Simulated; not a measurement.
# CsFe₂As₂

Level of theory: DFT, r²SCAN, scalar-relativistic, collinear spin; plane waves to 500 eV with PAW datasets, 10×10×10 k-mesh, Gaussian smearing of 0.05 eV; PAW files: the program's generated set soft_2.

```
CELL_PARAMETERS angstrom
-1.83599 1.83599 8.01836
1.83599 -1.83599 8.01836
1.83599 1.83599 -8.01836
ATOMIC_POSITIONS crystal
As 0.65559 0.65559 0.00000
As 0.34441 0.34441 0.00000
Cs 0.00000 0.00000 0.00000
Fe 0.75000 0.25000 0.50000
Fe 0.25000 0.75000 0.50000
```

The chain of runs began from a structure of the Materials Project database, expanded in volume; all values here are this work's own. Such entries can be computed or ordered models and not known phases.

The geometry is fixed. Moments are started on Fe in several ways. Signs follow the order of those atoms.

The starts:
- ferromagnetic
- no spin polarisation
- antiferromagnetic in the cell, signs +-
- small parallel moments

Task: Which start ends lowest, and how far above it lies the solution without spin polarisation?

Result: Lowest: antiferromagnetic in the cell, signs +-. Without spin polarisation the energy is 218 meV/atom higher.

| start | largest typed moment (μB) | ΔE (meV/atom) | gap on the mesh (eV) | P (GPa) | final spin moments (μB) |
| --- | --- | --- | --- | --- | --- |
| ferromagnetic | 1.93 | 0.0 | metal | 0.0 | As -0.14; Fe 1.76 |
| no spin polarisation | 0.00 | 154.5 | metal | -3.6 | none |
| antiferromagnetic in the cell, signs +- | 2.50 | -63.6 | metal | 5.6 | Fe 2.63, -2.63 |
| small parallel moments | 0.50 | 0.0 | metal | 0.0 | As -0.14; Fe 1.76 |

One antiparallel order alone stands against the parallel one, so the ranking is far from complete.

The atoms aren't at rest in: no spin polarisation (forces up to 1.59 eV/Å); antiferromagnetic in the cell, signs +- (forces up to 0.10 eV/Å), so relaxing would lower these rows.

The cell was relaxed in the state of the first row, and its shape doesn't suit: antiferromagnetic in the cell, signs +- (uneven stress of 5.0 GPa).

r²SCAN tends to overstate moments and magnetic energies in metals.

Without spin polarisation the pressure is 9.1 GPa lower than in the lowest state, so the magnetic solution wants the larger cell.

Without a U such compounds often come out with 3d moments too small and a gap closed that the real crystal has.

Only orders that fit these small cells were tried, so the real crystal's order may be another.

Scalar-relativistic only: spin–orbit splittings of the heavy atoms' levels are missing. Site moments are of spin, integrated over atomic spheres.

Spin polarisation accounts for most of the energy gain: the parallel state already lies 154.5 meV/atom below the non-spin-polarised one, and antiparallel alignment of neighbouring Fe atoms adds a further 63.6 meV/atom. Iron is formally midway between d⁶ and d⁵, so Hund's exchange strongly favours local moments. Antiparallel neighbours can also gain energy by hopping, directly and through As p states. The Fe moment rises from 1.76 to 2.63 μB between the two orders, so the energy difference isn't a pure Heisenberg exchange between rigid spins. The pressure trend fits exchange splitting that moves electrons from bonding into antibonding Fe–As states and weakens the bonds.

The static order disagrees with experiment, where CsFe₂As₂ is a paramagnetic, strongly correlated metal that superconducts at low temperature. The likely cause is that a static mean-field treatment freezes fluctuating moments into order. The results therefore support a strong tendency towards local moments, but not long-range antiferromagnetism, and they say nothing direct about the pairing mechanism.

Wall time of the runs with 5 atoms in the input, where recorded: r2SCAN single point (3 runs), 19 s to 2.3 min each; r2SCAN fixed-volume relaxation, 2.8 min. They ran on 4 threads of Arm Neoverse V2. Launch command: `dft run input.yaml --threads 4 --pin off --max-ram 7168MiB --backend cpu --events-out ev --progress --plain --runs-dir out`. Each time covers all that its run computed. The hosts were shared, so the times are rough. The program was a development build.
